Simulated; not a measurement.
**AlGaAs$_{2}$: pressure coefficient of the gap from its deformation potential**

Computed with DFT PBE, scalar-relativistic, plane waves, PAW. Cutoff 420 eV, mesh 12×12×12 in the first runs.

The relaxed cell is R3m with a = 4.057 Å, c = 19.872 Å. An equation of state gives B0 = 64.0 GPa at V0 = 23.608 Å³/atom, and gaps on the k mesh of 0.866 eV at 22.898 Å³/atom, 0.683 eV at 23.607 Å³/atom, 0.504 eV at 24.315 Å³/atom.

**Question.** Predict dE_g/dP at zero pressure, and compare with cells relaxed under pressure.

**Answer.** A parabola in ln V through the three points has the slope a = dE_g/d ln V = -6.03 eV at V0. Since dP = −B d ln V, dE_g/dP = −a/B = 94.3 meV/GPa. Separate runs under pressure gave gaps (over the zone) of 0.365 eV at -2.99 GPa, 0.683 eV at 0.00 GPa, 0.934 eV at 2.96 GPa, a slope of 95.5 meV/GPa at zero. The two routes agree within 1.2 meV/GPa. Compression widens this gap. Pressure coefficients of semilocal functionals are as a rule better than their gaps.

Time and hardware: 13 of the runs behind this (inputs of 4 atoms) took 49 s to 3.2 min of wall time each (median 1.9 min), on 1 to 4 threads of Arm Neoverse V2 or Intel Xeon Platinum 8259CL (Skylake/Cascade Lake). The hosts were shared with other jobs. The program was a development build.
